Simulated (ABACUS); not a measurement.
Zn in ABACUS: the effect of target pressure

Crystal: Zn.

```
CELL_PARAMETERS angstrom
2.67000 0.00000 0.00000
-1.33500 2.31229 0.00000
0.00000 0.00000 4.96600
ATOMIC_POSITIONS crystal
Zn 0.66667 0.33333 0.75000
Zn 0.33333 0.66667 0.25000
```

Alike in all runs:

```yaml
Program: ABACUS 3.10.1
Task: relaxation of cell and atoms
Functional: PBE
Potentials_or_basis: PseudoDojo NC SR 0.4.1 PBE standard
Cutoff: 1361 eV
Density_cutoff: 5442 eV
Basis: DZP LCAO (the cutoffs set its grid)
k_mesh: 8 × 8 × 4
Occupations: fermi-dirac, width 0.05 eV
Spin: no spin polarisation
```

Each run relaxes the cell or the atoms first.

```csv
target pressure,relaxed volume (Å³/atom)
0 GPa,15.06
5 GPa,14.23
10 GPa,?
20 GPa,12.70
30 GPa,12.03
```

Question: What does the run with target pressure 10 GPa give?

Answer: Relaxed volume 13.61 Å³/atom.

Worked out: In Murnaghan's law V^(-B') rises as a straight line in P. The other rows fit best with B' = 4.4, V0 = 15.06 Å³/atom and B0 = 78 GPa, which gives 13.61 Å³/atom at 10 GPa, against the run's 13.61.

Caveats: the atomic orbitals were generated for these runs and aren't a published set; the basis of atomic orbitals isn't converged, which shifts pressures, moduli and gaps; the volume moved by over 15 % (some runs).

Time and hardware: 5 timed runs behind this (PBE cell relaxation; inputs of 2 atoms) took 35 to 67 s of wall time each (median 50 s), on 4 MPI ranks of AMD EPYC 9R45 (Zen 5). Launch command: `OMP_NUM_THREADS=1 mpirun -np 4 abacus > log`. The hosts were shared with other jobs, which can slow a run.
